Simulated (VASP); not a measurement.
# ZrSe₂: convergence, energy to pull the layers apart

ZrSe₂, P-3m1 (no. 164), 3 atoms in the cell. PBE+rVV10L; PAW potentials Zr_sv, Se (PBE set). VASP 6.6.1.

Wanted: separation energy at the given spacing within 0.2 meV/Å²; stress along the normal within 0.05 GPa.

The series start from Width added to each gap for the separated layers (Å): 8; ENCUT (eV): 520; k spacing (1/Å): 0.4; PREC: Accurate; LASPH: yes; EDIFF (eV): 1e-7; ALGO: Normal. Each series keeps the choices made before it, and each single choice may use up half of a tolerance. Times cover all steps of a run.

## Width added to each gap for the separated layers (Å)

| Width added to each gap for the separated layers (Å) | Separation energy at the given spacing (meV/Å²) | Stress along the normal (GPa) |
|---|---|---|
| 3 | 12.81 | 2.030 |
| 5 | 14.74 | 2.030 |
| 8 | 15.52 | 2.030 |
| 12 | 15.78 | 2.030 |
| 16 (reference) | 15.84 | 2.030 |

Chosen: 12, the loosest value from which every tighter one stays within half of the tolerance.

## ENCUT (eV)

| ENCUT (eV) | Separation energy at the given spacing (meV/Å²) | Stress along the normal (GPa) |
|---|---|---|
| 300 | 15.80 | 1.876 |
| 350 | 15.79 | 1.838 |
| 400 | 15.78 | 1.969 |
| 450 | 15.78 | 2.031 |
| 520 | 15.78 | 2.030 |
| 600 | 15.78 | 2.033 |
| 700 | 15.78 | 2.043 |
| 800 (reference) | 15.78 | 2.046 |

Chosen: 450.

## k spacing (1/Å)

| k spacing (1/Å) | Separation energy at the given spacing (meV/Å²) | Stress along the normal (GPa) |
|---|---|---|
| 0.8 | 15.03 | 1.442 |
| 0.55 | 15.31 | 1.988 |
| 0.4 | 15.78 | 2.031 |
| 0.3 | 15.78 | 2.158 |
| 0.22 (reference) | 15.79 | 2.197 |

Chosen: 0.22; the next looser run is off by more than half of the tolerance, so convergence isn't shown beyond this value.

## PREC

| PREC | Separation energy at the given spacing (meV/Å²) | Stress along the normal (GPa) | Time (s) |
|---|---|---|---|
| Low | 15.78 | 2.184 | 18 |
| Normal | 15.79 | 2.198 | 70 |
| Accurate (reference) | 15.79 | 2.197 | 200 |

Chosen: Low.

## LASPH

| LASPH | Separation energy at the given spacing (meV/Å²) | Stress along the normal (GPa) | Time (s) |
|---|---|---|---|
| no | 15.78 | 2.190 | 17 |
| yes (reference) | 15.78 | 2.184 | 18 |

Chosen: no.

## EDIFF (eV)

| EDIFF (eV) | Separation energy at the given spacing (meV/Å²) | Stress along the normal (GPa) | Time (s) |
|---|---|---|---|
| 0.0001 | 15.88 | 2.248 | 11 |
| 1e-5 | 15.78 | 2.191 | 15 |
| 1e-6 | 15.78 | 2.190 | 16 |
| 1e-7 (reference) | 15.78 | 2.190 | 17 |

Chosen: 1e-5.

## ALGO

| ALGO | Separation energy at the given spacing (meV/Å²) | Stress along the normal (GPa) | Time (s) |
|---|---|---|---|
| Normal | 15.78 | 2.191 | 15 |
| Fast | 15.78 | 2.135 | 20 |
| All | 15.78 | 2.168 | 23 |

Chosen: Normal; no other choice that stays within half of the tolerance saves 30 % of the time.

All of these runs have EDIFF = 1e-5, as chosen above, so part of the differences may be unfinished self-consistency or another electronic state.

## All choices together

| Input | Separation energy at the given spacing (meV/Å²) | Stress along the normal (GPa) |
|---|---|---|
| program defaults, coarse mesh (naive) | 14.41 | 0.653 |
| chosen settings | 15.78 | 2.191 |
| reference settings throughout | 15.85 | 2.212 |

The chosen settings stay within the tolerance of the reference run, but the reference itself isn't shown to be converged in: k spacing (1/Å).

## The input

INCAR:
```
ALGO     = Normal         # electronic algorithm
BPARAM   = 10           
CPARAM   = 0.0093       
EDIFF    = 1E-5           # SCF threshold, eV
ENCUT    = 450            # plane-wave cutoff, eV
GGA      = PE             # functional
GGA_COMPAT= F            
ISIF     = 2              # what is computed and relaxed
ISMEAR   = 0              # smearing method
IVDW_NL  = 2            
KPAR     = 4            
LASPH    = F              # aspherical terms in the spheres
LCHARG   = F              # write CHGCAR
LREAL    = F              # projectors in reciprocal space
LUSE_VDW = T            
LWAVE    = F              # write WAVECAR
NELM     = 150            # most SCF steps
PREC     = Low            # precision mode
SIGMA    = 0.02           # smearing width, eV
```

KPOINTS.step1:
```
Automatic mesh
0
Gamma
  9 9 5
  0 0 0
```

KPOINTS.step2:
```
Automatic mesh
0
Gamma
  9 9 2
  0 0 0
```

POSCAR.step1:
```
ZrSe2
1.0
    3.7980000000      0.0000000000      0.0000000000
   -1.8990000000      3.2891644836      0.0000000000
    0.0000000000      0.0000000000      6.1920000000
Zr Se
1 2
Direct
    0.0000000000      0.0000000000      0.0000000000
    0.6666666670      0.3333333330      0.7500000000
    0.3333333330      0.6666666670      0.2500000000
```

POSCAR.step2:
```
ZrSe2
1.0
    3.7980000000      0.0000000000      0.0000000000
   -1.8990000000      3.2891644836      0.0000000000
    0.0000000000      0.0000000000     18.1920000000
Zr Se
1 2
Direct
    0.0000000000      0.0000000000      0.0000000000
    0.6666666670      0.3333333330      0.9149076520
    0.3333333330      0.6666666670      0.0850923480
```

Commands (each step's output is kept before the next begins):
```
cat potpaw_PBE.64/Zr_sv/POTCAR potpaw_PBE.64/Se/POTCAR > POTCAR
cp KPOINTS.step1 KPOINTS
cp POSCAR.step1 POSCAR
mpirun -np 4 vasp_std > vasp.out
rm WAVECAR CHG
cp KPOINTS.step2 KPOINTS
cp POSCAR.step2 POSCAR
mpirun -np 4 vasp_std > vasp.out
```

The chosen input took VASP 6.6.1 15 s on 4 cores (Intel Xeon 6975P-C (Granite Rapids)), a shared host.

## An input that fails: ENCUT 150

It runs to its end, but against the unchanged starting input it is off by 5.11 meV/Å² in the separation energy at the given spacing, 48.439 GPa in the stress along the normal.

Changes against the starting input:
```
(all steps)
- ENCUT = 520
+ ENCUT = 150
```
